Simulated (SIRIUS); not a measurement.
The system is K.

```
K
1.0
     0.00000    3.39187    3.39187
     3.39187    0.00000    3.39187
     3.39187    3.39187    0.00000
K
1
Direct
  0.00000 0.00000 0.00000
```

This isn't the form of K at room conditions, which is bcc.

```yaml
Program: SIRIUS 7.12.0
Task: single point
Functional: PBE
Potentials_or_basis: all-electron FP-LAPW
Cutoff: 144 eV
Basis: apw+lo standard
k_mesh: 7 × 7 × 7
Occupations: fermi-dirac, width 0.05 eV
Spin: no spin polarisation
```

On this cell: band gap on the k mesh none (metal or under the smearing width).

The same run follows on a disturbed copy (cell strained at random):

```
K
1.0
     0.03724    3.46883    3.28432
     3.35587    0.01206    3.30951
     3.40630    3.54444   -0.03837
K
1
Cartesian
  0.0197 -0.0036 -0.0017
```

Problem. What does the disturbed cell give?

Solution. The energy (extrapolated to zero smearing) moves by +1.9 meV/atom; band gap on the k mesh none (metal or under the smearing width).

Timing: of two timed runs behind this (PBE single point), the shorter took 29 s of wall time and the longer 1.9 min, on one thread of Arm Neoverse V1. The hosts were shared with other jobs.
